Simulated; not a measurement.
**Energy ranking of Fe2W structures**

Computed with DFT PBE, scalar-relativistic, plane waves, PAW. Settings: cutoff 420 eV, Γ-centred meshes no coarser than 0.19 Å⁻¹ for metals and 0.3 Å⁻¹ for insulators (2π included), Gaussian smearing.

Temperature and zero-point effects are left out. Only the structures computed here compete, so a lower one can exist. The k mesh leaves about 4 meV/atom of noise in metals. Spin–orbit coupling is left out. Magnetic atoms first started from parallel or listed moments, and other orders weren't tried. A dash marks a run without spin. The functional can misorder magnetic and non-magnetic phases.

```tsv
#	started from	space group	atoms	V (Å³/atom)	ΔE (meV/atom)	gap on mesh (eV)	net m per atom / largest site m (μB)
1	database cell	P6_3/mmc (No. 194)	12	12.2	0	0.00	0.38 / 1.15
2	AlB2 type, changed	P6/mmm (No. 191)	3	12.4	270	0.00	-
```

The lowest structure: Space group P6_3/mmc (No. 194), hexagonal, a = 4.670 Å, c = 7.779 Å. Fe on Wyckoff site h (6 atoms of the primitive cell) has 6 Fe at 2.28–2.39 Å and 6 W at 2.73–2.81 Å; around Fe on Wyckoff site a (2 atoms of the primitive cell) lie 6 Fe at 2.38 Å and 6 W at 2.75 Å; W has 12 Fe at 2.73–2.81 Å and 4 W at 2.81–2.90 Å. Its energy against the elements is -0.03 eV/atom. Energies over the elements count from the lowest elemental structures computed at the same level, with no empirical corrections.

```xyz
12
Lattice="4.6699 0.0000 0.0000 -2.3350 4.0443 0.0000 0.0000 0.0000 7.7785" Properties=species:S:1:pos:R:3 pbc="T T T"
Fe   -1.1403    3.3545    1.9446
Fe    1.1947    0.6898    5.8339
Fe    2.3350    2.6648    5.8339
Fe    0.0000    1.3795    1.9446
Fe    1.1403    3.3545    1.9446
Fe    3.4752    0.6898    5.8339
Fe    0.0000    0.0000    0.0000
Fe    0.0000    0.0000    3.8893
W     0.0000    2.6962    7.2399
W     2.3350    1.3481    3.3507
W     2.3350    1.3481    0.5386
W     0.0000    2.6962    4.4278
```

The second: Space group P6/mmm (No. 191), hexagonal, a = 4.019 Å, c = 2.653 Å. Fe has 3 Fe at 2.32 Å, 2 Fe at 2.65 Å and 6 W at 2.67 Å; around W lie 2 W at 2.65 Å and 12 Fe at 2.67 Å.

Time and hardware: 6 of the runs behind this took 3.5 s to 21 min of wall time each (median 19 s), on 1 to 2 threads of Arm Neoverse V2 (where recorded). Launch command of the longest: `dft run input.yaml --threads 1 --pin off --max-ram 2560MiB --backend cpu --events-out ev --progress --plain --runs-dir out`. Some hosts were shared with other jobs. The program was a development build.
